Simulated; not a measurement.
# AlAgSe2: short molecular dynamics

This session takes AlAgSe2 and sets out to follow short trajectories in a supercell.

Program: an electronic-structure code. Level of theory: DFT PBEsol, scalar-relativistic, plane waves, PAW. These are calculated values, not measurements.

### Step 1. Starting point

It takes space group I-42d (No. 122, tetragonal). The conventional cell has a = 5.956 Å, b = 5.956 Å, c = 10.750 Å, α = 90.00°, β = 90.00°, γ = 90.00°. Al (site symmetry -4) has 4 Se at 2.43 Å as nearest neighbours. Around Ag (site symmetry -4) lie 4 Se at 2.57 Å. Se (site symmetry 2) is surrounded by 2 Al at 2.43 Å and 2 Ag at 2.57 Å.

Structure file:

```
Al Ag Se
1.0
    -2.97800    2.97800    5.37500
     2.97800   -2.97800    5.37500
     2.97800    2.97800   -5.37500
Al Ag Se
2 2 4
Direct
  0.50000 0.50000 0.00000
  0.25000 0.75000 0.50000
  0.00000 0.00000 0.00000
  0.75000 0.25000 0.50000
  0.37500 0.39500 0.52000
  0.60500 0.12500 0.98000
  0.87500 0.85500 0.48000
  0.14500 0.62500 0.02000
```

Source of the structure: the Crystallography Open Database.

### Step 2. Quick check of gap, pressure and forces

input.yaml

```yaml
crystal:
  lattice:
    - [-2.978, 2.978, 5.375]
    - [2.978, -2.978, 5.375]
    - [2.978, 2.978, -5.375]
  atoms:
    - { symbol: Al, position: [0.5, 0.5, 0.0] }
    - { symbol: Al, position: [0.25, 0.75, 0.5] }
    - { symbol: Ag, position: [0.0, 0.0, 0.0] }
    - { symbol: Ag, position: [0.75, 0.25, 0.5] }
    - { symbol: Se, position: [0.375, 0.395, 0.52] }
    - { symbol: Se, position: [0.605, 0.125, 0.98] }
    - { symbol: Se, position: [0.875, 0.855, 0.48] }
    - { symbol: Se, position: [0.145, 0.625, 0.02] }
basis:
  ecutwfc: 420
kpoints:
  mp_grid: { grid: [4, 4, 4] }
hamiltonian:
  xc: pbesol
scf:
  occupations: { method: gaussian, width: 0.1 }
output:
  forces: true
  stress: true
  eigenvalues: true
```

Run with:

```console
$ dft run input.yaml --threads 4 --pin off --max-ram 5120MiB --backend cpu --events-out ev --progress --plain --runs-dir out
```

Standard output:

```text
[... 37 lines left out ...]
SCF 1 converged in 7 iterations: F = -37794.901763 eV  dr2 = 2.93e-8
SCF converged after 7 iterations
Free energy (F): -37794.901763 eV
Harris-Foulkes:  -37794.901763 eV  (|F-HF|=1.78e-8)
Internal energy: -37794.901763 eV  (E = F + TS)
E sigma→0 (E₀):  -37794.901763 eV
Fermi energy:    8.089943 eV
--- Per-component energies (eV) ---
  E_band       = -2328.100556
  E_kinetic    = 1578.322795
  E_local      = -17697.302638  (includes V_loc(G=0)·N_el)
  E_nonlocal   = -2182.562304
  E_hartree    = 8427.038036
  E_xc         = -858.429528
  E_vxc        = -918.231225  (∫ρ·V_xc dr)
  E_paw        = -16052.782288  (= ΣΔE_a)
  E_vpaw       = 37.611672  (= ΣTr[D̂ρ^β])
  E_aug_tail   = -0.001761  (compensation charges beyond the density's cutoff)
  E_ewald      = -11013.901631
  E_core_change = 4.717558  (= ΣΔE_core)
  E_smearing   = -0.000000  (= −TS)
  E_closure    = 0.000000  (closes the sum)
  Σ components = -37794.901763   (vs F -37794.901763, Δ=0.00e0)
--- Forces (eV/Å), atoms counted from 1 ---
  atom   1  Al     0.00000000    -0.00000000    -0.00000000
  atom   2  Al     0.00000000    -0.00000000    -0.00000000
  atom   3  Ag     0.00000000     0.00000000     0.00000000
  atom   4  Ag     0.00000000    -0.00000000    -0.00000000
  atom   5  Se     0.55293583     0.00000000    -0.00000000
  atom   6  Se    -0.00000000    -0.55293583    -0.00000000
  atom   7  Se    -0.55293583     0.00000000    -0.00000000
  atom   8  Se    -0.00000000     0.55293583     0.00000000
  max |Σ_I F_I| component: 1.09e-16 eV/Å
--- Stress (GPa, compression-positive) ---
       -0.095081       0.000000       0.000000
        0.000000      -0.095081       0.000000
        0.000000      -0.000000       0.812299
  P = ⅓ Tr σ = 0.2074 GPa (2.074 kbar)
--- Band table (eV; the first three rows and the last of 13) ---
  k-point 0: bands = ["-83.1087", "-83.1086", "-46.6571", "-46.6562", "-46.6362", "-46.6362", "-46.6357", "-46.6357", "-39.7124", "-39.7122", "-39.7121", "-39.7121", "-39.7117", "-39.7116", "-39.7115", "-39.7115", "-39.6719", "-39.6719", "-39.6718", "-39.6718", "-39.6566", "-39.6563", "-39.6561", "-39.6561", "-39.6474", "-39.6474", "-39.6473", "-39.6473", "-6.0555", "-5.0372", "-5.0372", "-4.9350", "1.3613", "2.6998", "2.9364", "2.9747", "3.3890", "3.4584", "3.4584", "3.5031", "3.5031", "3.7152", "4.2375", "4.2375", "4.2885", "4.4023", "4.8295", "5.1542", "5.5930", "5.5930", "5.6240", "7.3121", "7.3121", "7.6327", "8.5472", "9.6915", "10.5667", "12.2267", "12.2267", "12.6820", "12.8137", "12.8137", "12.9518", "13.5301"]
  k-point 1: bands = ["-83.1087", "-83.1086", "-46.6569", "-46.6563", "-46.6361", "-46.6361", "-46.6358", "-46.6358", "-39.7123", "-39.7122", "-39.7122", "-39.7122", "-39.7116", "-39.7116", "-39.7115", "-39.7115", "-39.6719", "-39.6719", "-39.6719", "-39.6718", "-39.6565", "-39.6563", "-39.6562", "-39.6561", "-39.6474", "-39.6474", "-39.6473", "-39.6473", "-5.8404", "-5.1686", "-5.1279", "-4.9848", "1.5167", "2.1845", "2.8751", "3.0067", "3.2027", "3.2999", "3.4596", "3.6856", "3.7202", "3.9589", "4.0401", "4.2191", "4.3764", "4.8368", "4.9245", "4.9692", "5.5069", "5.9234", "6.1879", "6.3219", "7.1165", "7.1458", "10.1660", "10.3539", "11.5085", "11.5982", "12.2081", "12.3080", "12.5194", "13.0988", "13.1103", "13.4421"]
  k-point 2: bands = ["-83.1086", "-83.1086", "-46.6566", "-46.6566", "-46.6359", "-46.6359", "-46.6359", "-46.6359", "-39.7123", "-39.7123", "-39.7122", "-39.7122", "-39.7116", "-39.7116", "-39.7115", "-39.7115", "-39.6719", "-39.6719", "-39.6719", "-39.6719", "-39.6564", "-39.6564", "-39.6562", "-39.6562", "-39.6474", "-39.6474", "-39.6473", "-39.6473", "-5.4221", "-5.4221", "-5.1594", "-5.1594", "1.7360", "1.7360", "2.8255", "2.8255", "3.3738", "3.3738", "3.6486", "3.6486", "3.6681", "3.6681", "3.8962", "3.8962", "4.5010", "4.5010", "5.2095", "5.2095", "6.1260", "6.1260", "6.7756", "6.7756", "7.1814", "7.1814", "9.8404", "9.8404", "11.1358", "11.1358", "12.2652", "12.2652", "13.1151", "13.1151", "13.3903", "13.3903"]
  k-point 12: bands = ["-83.1086", "-83.1086", "-46.6566", "-46.6566", "-46.6363", "-46.6363", "-46.6356", "-46.6356", "-39.7123", "-39.7123", "-39.7121", "-39.7121", "-39.7116", "-39.7116", "-39.7115", "-39.7115", "-39.6719", "-39.6719", "-39.6718", "-39.6718", "-39.6565", "-39.6565", "-39.6561", "-39.6561", "-39.6474", "-39.6474", "-39.6473", "-39.6473", "-5.5403", "-5.5403", "-5.0494", "-5.0494", "1.6909", "1.6909", "3.0291", "3.0291", "3.4342", "3.4342", "3.5044", "3.5044", "4.1086", "4.1086", "4.3576", "4.3576", "4.5028", "4.5028", "4.7536", "4.7536", "6.1570", "6.1570", "6.3643", "6.3643", "6.6894", "6.6894", "10.0981", "10.0981", "10.6255", "10.6255", "11.2243", "11.2243", "11.7590", "11.7590", "14.4734", "14.4734"]
```

It took 3.2 s on 4 threads of an x86-64 CPU, shared host; peak memory 0.71 GiB.

The cell is taken as given, not relaxed at this level.

(Continued in part 2 of 2.)
